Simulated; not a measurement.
# CsGeBr3: a vibration from a frozen displacement

These are results of an electronic-structure code, DFT PBE, scalar-relativistic, plane waves, PAW, not measurements. The runs took a 420 eV cutoff, a Γ-centred 6×6×6 mesh and Gaussian smearing (0.05 eV). Spin–orbit coupling is left out, which matters for the heavy elements here. No spin polarisation. Energies are free energies at this smearing, counted from the undisturbed cell; pressure is positive in compression.

Reference structure (as given, not relaxed at this level; it stands at 1.0 GPa, and it needn't be the usual structure):

```xyz
5
Lattice="5.5333 0.0000 0.0000 0.0000 5.5333 0.0000 0.0000 0.0000 5.5333" Properties=species:S:1:pos:R:3 pbc="T T T"
Cs    0.0000    0.0000    0.0000
Ge    2.7667    2.7667    2.7667
Br    2.7667    2.7667    0.0000
Br    2.7667    0.0000    2.7667
Br    0.0000    2.7667    2.7667
```

Every Cs atom is moved by x along the Cartesian unit vector (0.000, 1.000, 0.000); the cell and all other atoms stay fixed. The cell's volume is 169.42 Å³; the moved atoms weigh 132.905 u together and the others 312.342 u. Some rows repeat others by symmetry and weren't run.

| x (Å) | ΔE (meV/cell) | total force on the moved atoms along the move (eV/Å) | pressure (GPa) |
| --- | --- | --- | --- |
| -0.5000 | 96.27 | 0.4301 | 1.4888 |
| -0.4375 | 71.67 | 0.3584 | 1.3757 |
| -0.3750 | 51.33 | 0.2934 | 1.2793 |
| -0.2500 | 21.89 | 0.1812 | 1.1339 |
| -0.1250 | 5.33 | 0.0861 | 1.0485 |
| 0.0000 | 0.00 | 0.0000 | 1.0202 |
| 0.1250 | 5.33 | -0.0861 | 1.0485 |
| 0.2500 | 21.89 | -0.1812 | 1.1339 |
| 0.3750 | 51.33 | -0.2934 | 1.2793 |
| 0.4375 | 71.67 | -0.3584 | 1.3757 |
| 0.5000 | 96.27 | -0.4301 | 1.4888 |

Question: What frequency belongs to this motion?

Answer: The force constant is k = −dF/dx = 0.689 eV/Å², from the parabola through x = -0.1250, 0 and 0.1250. In every cell the moved atoms swing against the rest, so the mass is μ = m₁m₂/(m₁ + m₂) = 93.233 u, and ν̃ = 521.5 cm⁻¹ × √(|k|/μ) = 45 cm⁻¹, at this cell's pressure of 1.0 GPa. The pattern needn't be a normal mode: ν̃² is then a weighted mean of the squared nonzero frequencies at the zone centre of this cell, taken without macroscopic field, so it lies between the lowest and the highest of them.

Question: How far does the harmonic law reach?

Answer: At x = -0.500 Å, kx²/2 = 86.10 meV against the computed 96.27 meV (+11.8 %): the well stiffens in this direction at large amplitude.

Question: The pressure changes with x². What does that say about the frequency under compression?

Answer: With E = k(V)x²/2, k ∝ V^(−2γ) and x scaling with the cell as V^(1/3), P − P0 = −∂E/∂V = (2γ − 2/3) ΔE/V. At x = 0.2500 Å, V(P − P0) = 169.42 × 0.11370 / 160.2 eV = 120.22 meV and ΔE = 21.89 meV, so γ = 1/3 + V(P − P0)/(2ΔE) = 3.08. This is the Grüneisen parameter of the motion under uniform scaling of the cell: shrinking the cell evenly by 1 % in volume raises the frequency by about 3.08 %.

Many cubic perovskites lower their energy by tilts or polar distortions; a scan of this one displacement doesn't rule them out.

Cost: 6 of the runs behind this (PBE single point; inputs of 5 atoms) took 6.2 to 20 s of wall time each (median 19 s), on one thread (processor not recorded). The program was a development build.
